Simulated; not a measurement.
## Zr2Au: strain energy, fitted

Zr2Au, I4/mmm, a = 3.266 Å, c = 11.532 Å. The structure is a COD entry; whether it is the stable form wasn't checked. The program: PBEsol, PAW, 420 eV, Γ-centred 12×12×4 mesh on 6 atoms, Gaussian smearing 0.10 eV; no spin polarisation. Series: strain along c alone, the other axes held, atoms relaxed; x is the strain in per cent. y is the free energy over the unstrained cell, V0 = 20.497 Å³/atom.

| x (%) | y (meV/atom) |
| --- | --- |
| -4.5 | 21.61 |
| -3.0 | 9.48 |
| -1.5 | ? |
| 0.0 | 0.00 |
| 1.5 | 2.22 |
| 3.0 | 8.77 |
| 4.5 | 19.39 |

Task: Fit y = c2 x² + c3 x³ to the other rows, turn c2 into a modulus, and predict the missing energy.

Result: Least squares on the rows shown. y = 1.0126 x² − 0.012262 x³. In eV per unit strain² c2 is 10.13; this is C33 with relaxed ions (E = ½ C33 V0 ε²): 2 × 10.13 × 160.2 / (20.497) = 158 GPa. At x = -1.5 the fit asked for gives 2.32 meV/atom. The run gave 2.35 meV/atom, so the fit is 0.03 meV/atom too low, within twice the rms miss on the fitted rows (0.02 meV/atom).

Spin–orbit coupling is left out, which can shift energies with elements as heavy as these.

Wall times with 6 atoms in the input, where recorded: PBEsol single point, 26 s on one thread of AMD EPYC 7R43 (Zen 3); PBEsol relaxation (6 runs), 46 s to 2.3 min each on one thread of Arm Neoverse V1. This isn't a like-for-like benchmark. The hosts were shared with other jobs. The program was a development build.
